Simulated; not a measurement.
The system is AlRh.

```
Rh Al
1.0
     2.97732    0.00000    0.00000
     0.00000    2.97732    0.00000
     0.00000    0.00000    2.97732
Rh Al
1 1
Direct
  0.50000 0.50000 0.50000
  0.00000 0.00000 0.00000
```

The cell comes from a database or a generator and needn't be the stable form of this composition.

- Program: an electronic-structure code
- Task: relaxation of cell and atoms
- Functional: PBEsol0
- Potentials or basis: built-in PAW
- Cutoff: 420 eV (not typed: the program's choice for these potentials)
- k mesh: 5 × 5 × 5
- Occupations: fermi-dirac, width 0.05 eV
- Spin: no spin polarisation

At the start: volume 13.20 Å³/atom.

Q: How do energy, volume and symmetry change on relaxing?

A: It ends after 5 steps and the volume is 12.84 Å³/atom (-2.7 %); space group Pm-3m (No. 221, to 0.05 Å).

Step by step:
| step | energy change (eV) | largest force (eV/Å) | volume (Å³) |
| --- | --- | --- | --- |
| 1 | 0.0000 | 0.0000 | 26.39 |
| 2 | -0.0135 | 0.0000 | 25.53 |
| 3 | -0.0141 | 0.0000 | 25.68 |
| 4 | -0.0141 | 0.0000 | 25.67 |
| 5 | -0.0137 | 0.0000 | 25.67 |

Final structure:
```yaml
crystal:
  lattice:
    - [2.95008, 0.00000, 0.00000]
    - [0.00000, 2.95008, 0.00000]
    - [0.00000, 0.00000, 2.95008]
  atoms:
    - { symbol: Rh, position: [0.50000, 0.50000, 0.50000] }
    - { symbol: Al, position: [0.00000, 0.00000, 0.00000] }
```

Caveat: the k mesh is coarse (spacing up to 0.42 Å⁻¹), so the values aren't converged, least of all with exact exchange; the plane-wave basis is chosen anew once the cell has moved, so the energies of steps on either side of that aren't comparable; the PAW data sets come from PBE, with cores solved anew for the run's functional, which leaves a small shift of forces and pressure.

The PBEsol0 cell relaxation behind this (2 atoms in its input) took 18 s (wall time) on one NVIDIA H100 GPU, with 2 threads of AMD EPYC 7R13 (Zen 3). The host was shared with other jobs. The program was a development build.
